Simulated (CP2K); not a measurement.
CoO:

```
Co O
1.0
     3.01440    0.00000    0.00000
     1.50720    2.61054    0.00000
     1.50720    0.87018    2.46124
Co O
1 1
Direct
  0.00000 0.00000 0.00000
  0.50000 0.50000 0.50000
```

Base run:

| Item | Value |
| --- | --- |
| Program | CP2K 2026.2 |
| Functional | PBE |
| Dispersion | rVV10 |
| Potentials or basis | POTENTIAL_UZH Co GTH-PBE-q17, O GTH-PBE-q6; TZVP-MOLOPT-PBE-GTH basis |
| Density cutoff | 11565 eV |
| k mesh | 11 × 11 × 11 |
| Occupations | fermi-dirac, width 0.05 eV |
| Spin | collinear spin, ferromagnetic start |
| Starting moments | [2.0, 0.0] μB |

Its results: pressure -2.7 GPa; site moments Co +2.74; O +0.26 μB.

Q: The run is repeated on the same cell with these changes: dispersion from rVV10 to none. What comes out?

A: Pressure -0.3 GPa; site moments Co +2.74; O +0.26 μB.

Dispersion adds attraction, which lowers the pressure at fixed volume.

Caveats: the basis of atomic orbitals isn't converged, which shifts pressures, moduli and gaps; a cell with one magnetic atom can't hold antiferromagnetic order, which such compounds often take.

Timing: of two timed runs behind this (inputs of 2 atoms), the shorter took 3.3 min of wall time and the longer 4.9 min, on one thread of Arm Neoverse V1. Of these: PBE single point, 3.3 min. Launch command: `OMP_NUM_THREADS=1 cp2k.psmp -i coo_scf.inp -o coo_scf.out`. The hosts were shared with other jobs, which can slow a run.
